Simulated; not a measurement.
Which way does SnO2 + SiS2 ⇌ SnS2 + SiO2 run?

Plane-wave DFT with scalar-relativistic PAW potentials, cutoff 420 eV, Γ-centred meshes chosen by cell and gap, Gaussian smearing with energies taken to zero width. Every cell was relaxed (cell and atoms) in a run of its own, within the symmetry of its start. Functional: PBE+D3(BJ).

Total energies hold large constants for each element; a whole number of eV per atom of each element is taken off below, which cancels in a balanced reaction.

| compound | lowest structure computed | structures tried | V (Å³/atom) | gap on mesh (eV) | E (eV per formula unit, common shift removed) |
| --- | --- | --- | --- | --- | --- |
| SnO2 | P4_2/mnm | 4 | 12.37 | 0.84 | -5.6239 |
| SiS2 | P2_1/c | 3 | 22.39 | 2.97 | -2.6501 |
| SnS2 | P-3m1 | 3 | 22.57 | 1.25 | -2.3999 |
| SiO2 | P3_221 | 4 | 12.62 | 5.83 | -8.4873 |

Task: Work out the reaction energy at 0 K.

Result: ΔE = E(SnS2) + E(SiO2) − E(SnO2) − E(SiS2) = -2.613 eV, or -252 kJ per mole of reaction (-436 meV/atom). The right side is lower: Sn takes S and Si takes O. All four are computed as solids; where they are solids at ordinary conditions entropy changes little. A lower structure that wasn't tried would shift the value, and mixed crystals may lie lower than either side.

Time and hardware: 4 timed runs behind this (PBE+D3(BJ) cell relaxation; inputs of 3 to 12 atoms) needed 12 to 48 s of wall time each, on 1 to 4 threads of various Arm Neoverse and Intel Xeon processors (where recorded). Some hosts were shared with other jobs. The program was a development build.
